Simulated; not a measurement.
ZnCdSe₂ (P3m1) from a database of computed structures, relaxed with r2SCAN. It is trigonal, P3m1 (No. 156); a = 4.154 Å, c = 6.882 Å in the conventional setting, 25.72 Å³ an atom. Zn has 4 Se at 2.45–2.51 Å; Cd has 4 Se at 2.61–2.65 Å; Se has 3 Zn at 2.51 Å and 1 Cd at 2.65 Å; Se has 1 Zn at 2.45 Å and 3 Cd at 2.61 Å.

The axes x, y and z are those of this cell:
```yaml
crystal:
  lattice:
    - [4.15434, 0.00000, 0.00000]
    - [-2.07717, 3.59777, 0.00000]
    - [0.00000, 0.00000, 6.88218]
  atoms:
    - { symbol: Zn, position: [0.00000, 0.00000, 0.00062] }
    - { symbol: Cd, position: [0.66667, 0.33333, 0.49363] }
    - { symbol: Se, position: [0.66667, 0.33333, 0.10916] }
    - { symbol: Se, position: [0.00000, 0.00000, 0.64458] }
```

Unstrained: PBE gives a direct gap of 0.716 eV at Γ. r2SCAN gives a direct gap of 1.237 eV at Γ. The HSE06 gap is direct at Γ: 1.724 eV. Meshes: PBE 12×12×4, r2SCAN 12×12×4, HSE06 6×6×4. Strains are changes of length per length, and xy shears are angles. After each strain the atoms were relaxed again with r2SCAN within the symmetry that the strain leaves, so tilts or polar shifts that break it weren't tested; points keep the names that they have in the unstrained zone. No spin polarisation and no zero-point or thermal motion.

**Question.** Apply epitaxial +0.66 % in the xy plane, free normal strain -0.47 %. How far does the gap move, against the unstrained cell?

**Answer.** PBE: the gap goes from 0.716 to 0.724 eV (+0.008 eV); with r2SCAN the top three valence levels at Γ, grouped 2+1 from the top over 251 meV, become 2+1 over 194 meV. r2SCAN: the gap goes from 1.237 to 1.245 eV (+0.008 eV). HSE06: the gap goes from 1.724 to 1.732 eV (+0.008 eV). The r2SCAN energy rises by 0.8 meV an atom.

**Question.** Estimate what isotropic -5.69 % on every length does to the gap.

**Answer.** PBE: the gap goes from 0.716 to 1.170 eV (+0.454 eV); with r2SCAN the top three valence levels at Γ, grouped 2+1 from the top over 251 meV, become 2+1 over 359 meV. r2SCAN: the gap goes from 1.237 to 1.721 eV (+0.484 eV). HSE06: the gap goes from 1.724 to 2.231 eV (+0.507 eV). The r2SCAN energy rises by 160.6 meV an atom.

**Question.** Estimate what uniaxial -0.98 % along x, other directions held does to the gap.

**Answer.** PBE: the gap goes from 0.716 to 0.707 eV (-0.009 eV); with r2SCAN the top three valence levels at Γ, grouped 2+1 from the top over 251 meV, become 1+1+1 over 302 meV. r2SCAN: the gap goes from 1.237 to 1.229 eV (-0.008 eV). HSE06: the gap goes from 1.724 to 1.717 eV (-0.007 eV). The r2SCAN energy rises by 0.6 meV an atom.

**Question.** Estimate what xy shear, engineering strain (angle) -3.34 % does to the gap.

**Answer.** PBE: the gap goes from 0.716 to 0.651 eV (-0.065 eV); with r2SCAN the top three valence levels at Γ, grouped 2+1 from the top over 251 meV, become 1+1+1 over 318 meV. r2SCAN: the gap goes from 1.237 to 1.169 eV (-0.068 eV). HSE06: the gap goes from 1.724 to 1.656 eV (-0.068 eV). The r2SCAN energy rises by 1.7 meV an atom.

The runs are scalar-relativistic, without spin-orbit coupling.

The meshes of the hybrids are coarse, so their gaps aren't converged to the digits shown.

The splittings at Γ are without spin-orbit coupling, which regroups them where it is of like size or larger.

Wall-clock times with 4 atoms in the input: PBE single point (5 runs), 5.6 to 24 s each; r2SCAN single point (5 runs), 14 to 61 s each; HSE06 single point (5 runs), 91 s to 3.4 min each. They ran on 4 threads of Arm Neoverse V2. Launch command: `dft run input.yaml --threads 4 --pin off --max-ram 4608MiB --backend cpu --events-out ev --progress --plain --runs-dir out`. The times give a sense of scale, and aren't a controlled comparison. The hosts were shared with other jobs. The program was a development build.
